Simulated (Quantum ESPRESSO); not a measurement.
A run of Quantum ESPRESSO 7.5:

The input pw.in:

```
&CONTROL
  calculation = 'scf'
  prefix = 'pwscf'
  outdir = './tmp'
  pseudo_dir = './pseudo'
  tprnfor = .true.
  tstress = .true.
  disk_io = 'low'
/
&SYSTEM
  ibrav = 0
  nat = 1
  ntyp = 1
  ecutwfc = 45
  ecutrho = 360
  nbnd = 12
  occupations = 'smearing'
  smearing = 'mv'
  degauss = 0.01469973
/
&ELECTRONS
  conv_thr = 2d-10
  electron_maxstep = 120
  mixing_beta = 0.5
/
ATOMIC_SPECIES
Zr    91.2240 zr_pbe_v1.uspp.F.UPF
CELL_PARAMETERS angstrom
  -1.8100000000    1.8100000000    1.8100000000
   1.8100000000   -1.8100000000    1.8100000000
   1.8100000000    1.8100000000   -1.8100000000
ATOMIC_POSITIONS angstrom
Zr     0.0000000000    0.0000000000    0.0000000000
K_POINTS automatic
10 10 10 0 0 0
```

The input relax.in:

```
&CONTROL
  calculation = 'vc-relax'
  prefix = 'pwscf'
  outdir = './tmp'
  pseudo_dir = './pseudo'
  tprnfor = .true.
  tstress = .true.
  disk_io = 'low'
  nstep = 40
  forc_conv_thr = 0.0001
  etot_conv_thr = 1d-06
/
&SYSTEM
  ibrav = 0
  nat = 1
  ntyp = 1
  ecutwfc = 45
  ecutrho = 360
  nbnd = 12
  occupations = 'smearing'
  smearing = 'mv'
  degauss = 0.01469973
/
&ELECTRONS
  conv_thr = 2d-10
  electron_maxstep = 120
  mixing_beta = 0.5
/
&IONS
  ion_dynamics = 'bfgs'
/
&CELL
  cell_dynamics = 'bfgs'
  press = 0
  press_conv_thr = 0.2
/
ATOMIC_SPECIES
Zr    91.2240 zr_pbe_v1.uspp.F.UPF
CELL_PARAMETERS angstrom
  -1.8100000000    1.8100000000    1.8100000000
   1.8100000000   -1.8100000000    1.8100000000
   1.8100000000    1.8100000000   -1.8100000000
ATOMIC_POSITIONS angstrom
Zr     0.0000000000    0.0000000000    0.0000000000
K_POINTS automatic
10 10 10 0 0 0
```

File scf2.in:

```
&CONTROL
  calculation = 'scf'
  prefix = 'pwscf'
  outdir = './tmp'
  pseudo_dir = './pseudo'
  tprnfor = .true.
  tstress = .true.
  disk_io = 'low'
/
&SYSTEM
  ibrav = 0
  nat = 1
  ntyp = 1
  ecutwfc = 45
  ecutrho = 360
  nbnd = 12
  occupations = 'smearing'
  smearing = 'mv'
  degauss = 0.01469973
/
&ELECTRONS
  conv_thr = 1d-13
  electron_maxstep = 120
  mixing_beta = 0.5
  startingpot = 'file'
  startingwfc = 'file'
/
ATOMIC_SPECIES
Zr    91.2240 zr_pbe_v1.uspp.F.UPF
CELL_PARAMETERS angstrom
  -1.7837466126    1.7837466126    1.7837466126
   1.7837466126   -1.7837466126    1.7837466126
   1.7837466126    1.7837466126   -1.7837466126
ATOMIC_POSITIONS angstrom
Zr     0.0000000000    0.0000000000    0.0000000000
K_POINTS automatic
10 10 10 0 0 0
```

ph.in

```
phonon_bands of Zr
&INPUTPH
  prefix = 'pwscf'
  outdir = './tmp'
  tr2_ph = 1d-18
  fildyn = 'dyn'
  niter_ph = 90
  alpha_mix(1) = 0.4
  ldisp = .true.
  nq1 = 2
  nq2 = 2
  nq3 = 2
/
```

The input q2r.in:

```
&INPUT
  fildyn = 'dyn'
  zasr = 'crystal'
  flfrc = 'fc'
/
```

matdyn.in

```
&INPUT
  asr = 'crystal'
  flfrc = 'fc'
  flfrq = 'freq'
  q_in_cryst_coord = .true.
  flvec = ' '
/
80
 0.0000000000  0.0000000000  0.0000000000
 0.0312500000 -0.0312500000  0.0312500000
 0.0625000000 -0.0625000000  0.0625000000
 0.0937500000 -0.0937500000  0.0937500000
 0.1250000000 -0.1250000000  0.1250000000
 0.1562500000 -0.1562500000  0.1562500000
 0.1875000000 -0.1875000000  0.1875000000
 0.2187500000 -0.2187500000  0.2187500000
 0.2500000000 -0.2500000000  0.2500000000
 0.2812500000 -0.2812500000  0.2812500000
 0.3125000000 -0.3125000000  0.3125000000
 0.3437500000 -0.3437500000  0.3437500000
 0.3750000000 -0.3750000000  0.3750000000
 0.4062500000 -0.4062500000  0.4062500000
 0.4375000000 -0.4375000000  0.4375000000
 0.4687500000 -0.4687500000  0.4687500000
 0.5000000000 -0.5000000000  0.5000000000
 0.4545454545 -0.4545454545  0.5000000000
 0.4090909091 -0.4090909091  0.5000000000
 0.3636363636 -0.3636363636  0.5000000000
 0.3181818182 -0.3181818182  0.5000000000
 0.2727272727 -0.2727272727  0.5000000000
 0.2272727273 -0.2272727273  0.5000000000
 0.1818181818 -0.1818181818  0.5000000000
 0.1363636364 -0.1363636364  0.5000000000
 0.0909090909 -0.0909090909  0.5000000000
 0.0454545455 -0.0454545455  0.5000000000
 0.0000000000  0.0000000000  0.5000000000
 0.0000000000  0.0000000000  0.4583333333
 0.0000000000  0.0000000000  0.4166666667
 0.0000000000  0.0000000000  0.3750000000
 0.0000000000  0.0000000000  0.3333333333
 0.0000000000  0.0000000000  0.2916666667
 0.0000000000  0.0000000000  0.2500000000
 0.0000000000  0.0000000000  0.2083333333
 0.0000000000  0.0000000000  0.1666666667
 0.0000000000  0.0000000000  0.1250000000
 0.0000000000  0.0000000000  0.0833333333
 0.0000000000  0.0000000000  0.0416666667
 0.0000000000  0.0000000000  0.0000000000
 0.0166666667  0.0166666667  0.0166666667
 0.0333333333  0.0333333333  0.0333333333
 0.0500000000  0.0500000000  0.0500000000
 0.0666666667  0.0666666667  0.0666666667
 0.0833333333  0.0833333333  0.0833333333
 0.1000000000  0.1000000000  0.1000000000
 0.1166666667  0.1166666667  0.1166666667
 0.1333333333  0.1333333333  0.1333333333
 0.1500000000  0.1500000000  0.1500000000
 0.1666666667  0.1666666667  0.1666666667
 0.1833333333  0.1833333333  0.1833333333
 0.2000000000  0.2000000000  0.2000000000
 0.2166666667  0.2166666667  0.2166666667
 0.2333333333  0.2333333333  0.2333333333
 0.2500000000  0.2500000000  0.2500000000
 0.2666666667  0.2000000000  0.2666666667
 0.2833333333  0.1500000000  0.2833333333
 0.3000000000  0.1000000000  0.3000000000
 0.3166666667  0.0500000000  0.3166666667
 0.3333333333  0.0000000000  0.3333333333
 0.3500000000 -0.0500000000  0.3500000000
 0.3666666667 -0.1000000000  0.3666666667
 0.3833333333 -0.1500000000  0.3833333333
 0.4000000000 -0.2000000000  0.4000000000
 0.4166666667 -0.2500000000  0.4166666667
 0.4333333333 -0.3000000000  0.4333333333
 0.4500000000 -0.3500000000  0.4500000000
 0.4666666667 -0.4000000000  0.4666666667
 0.4833333333 -0.4500000000  0.4833333333
 0.5000000000 -0.5000000000  0.5000000000
 0.2500000000  0.2500000000  0.2500000000
 0.2222222222  0.2222222222  0.2777777778
 0.1944444444  0.1944444444  0.3055555556
 0.1666666667  0.1666666667  0.3333333333
 0.1388888889  0.1388888889  0.3611111111
 0.1111111111  0.1111111111  0.3888888889
 0.0833333333  0.0833333333  0.4166666667
 0.0555555556  0.0555555556  0.4444444444
 0.0277777778  0.0277777778  0.4722222222
 0.0000000000  0.0000000000  0.5000000000
```

File matdyn_dos.in:

```
&INPUT
  asr = 'crystal'
  flfrc = 'fc'
  dos = .true.
  fldos = 'phdos'
  nk1 = 15
  nk2 = 15
  nk3 = 15
  deltaE = 0.5
  flvec = ' '
  flfrq = ' '
/
```

File matdyn_mesh.in:

```
&INPUT
  asr = 'crystal'
  flfrc = 'fc'
  flfrq = 'mesh'
  q_in_cryst_coord = .true.
  flvec = ' '
/
1000
 0.05000000  0.05000000  0.05000000
 0.05000000  0.05000000  0.15000000
 0.05000000  0.05000000  0.25000000
[... 997 further points of the even 10 x 10 x 10 mesh, shifted by half a step ...]
```

Potentials or basis: GBRV 1.5 PBE.

The run is started by

```console
$ OMP_NUM_THREADS=1 pw.x -in pw.in > pw.out
$ OMP_NUM_THREADS=1 pw.x -in relax.in > relax.out
$ OMP_NUM_THREADS=1 pw.x -in scf2.in > scf2.out
$ OMP_NUM_THREADS=1 ph.x -in ph.in > ph.out
$ OMP_NUM_THREADS=1 q2r.x -in q2r.in > q2r.out
$ OMP_NUM_THREADS=1 matdyn.x -in matdyn.in > matdyn.out
$ OMP_NUM_THREADS=1 matdyn.x -in matdyn_dos.in > matdyn_dos.out
$ OMP_NUM_THREADS=1 matdyn.x -in matdyn_mesh.in > matdyn_mesh.out
```

Hardware: 1 thread of Arm Neoverse V1, with other jobs on the host.

Estimate the wall time of this run.

It took 4.5 min on 1 thread of Arm Neoverse V1, with other jobs on the host, peak memory 0.1 GiB. Counts: scf iterations 41, k pools 1, bands 12, ion steps 4, k points 47, g dense 18533.
